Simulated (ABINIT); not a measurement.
Set up this calculation in ABINIT 10.8.3 (patched build), as the native input.

| Property | Result |
| --- | --- |
| Task | single point |
| Functional | r2SCAN |
| Potentials or basis | JTH PAW PBE v2.0 |
| Cutoff | 653 eV |
| k mesh | 4 × 4 × 2 |
| Occupations | fermi-dirac, width 0.05 eV |
| Spin | no spin polarisation |
| Fine-grid cutoff | 1251.72 eV |

Crystal: TiS2.

```
Ti S
1.0
     3.41200    0.00000    0.00000
    -1.70600    2.95488    0.00000
     0.00000    0.00000    5.69500
Ti S
1 2
Cartesian
  0.0000 0.0000 0.0000
  1.7060 0.9850 4.2713
  0.0000 1.9699 1.4238
```

One way to write it, as run:

run.abi

```
# Pseudopotentials
pp_dirpath "./"
pseudos "Ti.GGA_PBE-JTH.xml, S.GGA_PBE-JTH.xml"

# Structure
acell 3.412 3.412 5.695 Angstrom
rprim
     1.0000000000     0.0000000000     0.0000000000
    -0.5000000000     0.8660254038     0.0000000000
     0.0000000000     0.0000000000     1.0000000000
ntypat 2
znucl 22 16
natom 3
typat 1 2 2
xcart
     0.0000000000     0.0000000000     0.0000000000
     3.2238727689     1.8613038106     8.0714927098
    -0.0000000003     3.7226076218     2.6904975699

# Plane-wave basis
ecut 653.073270 eV
pawecutdg 46.0

# k points
kptopt 1
ngkpt 4 4 2
nshiftk 1
shiftk 0.0 0.0 0.0

# Exchange and correlation
ixc -497498
usekden 1
pawxcdev 0

# Bands and occupations
nband 16
occopt 3
tsmear 0.00183747

# SCF cycle
nstep 100
tolvrs 1.0e-7

# Output
iomode 3
prtwf 0
prtden 0
prteig 0
prtebands 0
enunit 1
prtvol 2
```

Potentials or basis: JTH PAW PBE v2.0.

The run is started by

```sh
$ abinit run.abi > log 2>&1
```

Results of the run:

The pressure is 2.2 GPa. The largest force is 0.269 eV/Å and the valence electrons inside the program's atomic spheres are Ti 10.08; S 3.59.

Caveat: the k mesh is coarse (spacing up to 0.55 Å⁻¹), so the values aren't converged; the PAW data sets were made with another functional, which shifts forces and pressure a little.

Wall time 66 s on 1 thread of Arm Neoverse V1, on a shared host, peak memory 0.15 GiB.
